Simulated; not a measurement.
Crystal: MnPt.

```xyz
2
Lattice="2.8300 0.0000 0.0000 0.0000 2.8300 0.0000 0.0000 0.0000 3.6600" Properties=species:S:1:pos:R:3 pbc="T T T"
Pt    1.4150    1.4150    1.8300
Mn    0.0000    0.0000    0.0000
```

Base run:

* Program: an electronic-structure code
* Functional: PBE
* Potentials or basis: built-in PAW
* Cutoff: 420 eV (not typed: the program's choice for these potentials)
* k mesh: 9 × 9 × 7
* Occupations: gaussian, width 0.012 eV
* Spin: collinear spin, ferromagnetic start
* Starting moments: [0.0, 4.0] μB

Its results: band gap on the k mesh none (metal or under the smearing width); pressure 4.2 GPa; net moment 4.14 μB per cell; site moments Pt +0.36; Mn +3.71 μB.

The run is repeated on the same cell with these changes: functional from PBE to r2SCAN; cutoff from 420 eV (not typed: the program's choice for these potentials) to 500 eV (not typed: the program's choice for these potentials); occupations from gaussian, width 0.012 eV to fermi-dirac, width 0.05 eV. What comes out?

Band gap on the k mesh none (metal or under the smearing width); pressure 4.4 GPa; net moment 4.41 μB per cell; site moments Pt +0.35; Mn +4.04 μB.

Caveats: the magnetic or orbital state may not be the lowest (some runs); spin-orbit coupling is left out, which moves the levels of the heavy elements (some runs); the PAW data sets come from PBE, with cores solved anew for the run's functional, which leaves a small shift of forces and pressure (some runs).

Wall times with 2 atoms in the input: PBE single point, 7.4 s; r2SCAN band structure, 24 s. They ran on one thread of Intel Xeon at 2.3 GHz. Launch command: `dft run input.yaml --threads 1 --pin off --max-ram 3584MiB --backend cpu --events-out ev --progress --plain --runs-dir out`. This isn't a like-for-like benchmark. The hosts were shared, and the program was a development build.
